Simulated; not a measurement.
Structure: NaScO₂ (started from an entry of an open crystallographic database), at its r2SCAN minimum. The symmetry is R-3m (No. 166, trigonal); conventional cell a = 3.157 Å, c = 16.185 Å, 11.64 Å³ an atom. Na is surrounded by 6 O at 2.42 Å; Sc is surrounded by 6 O at 2.13 Å; O is surrounded by 3 Sc at 2.13 Å and 3 Na at 2.42 Å.

```xyz
4
Lattice="1.5783 0.9112 5.3950 -1.5783 0.9112 5.3950 0.0000 -1.8225 5.3950" Properties=species:S:1:pos:R:3 pbc="T T T"
Na    0.0000    0.0000    8.0925
Sc    0.0000    0.0000    0.0000
O     0.0000    0.0000    4.2915
O     0.0000    0.0000   11.8934
```

The questions ask for values computed with an electronic-structure code on this geometry. The values are computed, spin-unpolarised, and not measurements.

Given (10×10×10 mesh): With PBE the valence top lies at Γ and the conduction bottom at F, 4.07 eV higher; the smallest vertical gap, at F, is 4.73 eV.

**Question.** How does the gap change from PBE to LDA (10×10×10)?

**Answer.** The LDA gap is indirect, 3.94 eV (Γ to F), below the direct gap of 4.61 eV at F. The gap differs by -0.13 eV from PBE's.

**Question.** How does the gap change from PBE to HSE06 (6×6×6)?

**Answer.** The HSE06 gap is indirect, 5.83 eV (Γ to F), below the direct gap of 6.55 eV at F. The gap differs by +1.76 eV from PBE's.

**Question.** Estimate the gap with PBE0 on 6×6×6.

**Answer.** The PBE0 gap is indirect, 6.59 eV (Γ to F), below the direct gap of 7.32 eV at F. The gap differs by +2.52 eV from PBE's.

**Question.** What does G0W0@PBE with 138 empty bands, a screening cutoff of 120 eV and a 6×6×6 mesh give?

**Answer.** 6.37 eV (the shift on the mesh added to PBE's least gap). The quasiparticle gap on this mesh is 6.37 eV (Γ to F), against 4.07 eV from PBE: +2.30 eV. Renormalisation factors Z lie between 0.74 and 0.79. The G0W0 figures hold for the stated bands, cutoff and mesh and aren't extrapolated.

**Question.** Roughly how does the cost of the HSE06 run (6×6×6) compare with r2SCAN's (10×10×10)?

**Answer.** About 18 times as much (4 core-minutes against 13 core-seconds, on a shared machine).

**Question.** Relaxed again with PBEsol, is the cell stable at the zone centre, and where do its optical modes lie?

**Answer.** The zone-centre optical frequencies run from 165 to 528 cm⁻¹, none imaginary (the rest of the zone wasn't tested). With the long-range field the highest mode reaches 641 cm⁻¹.
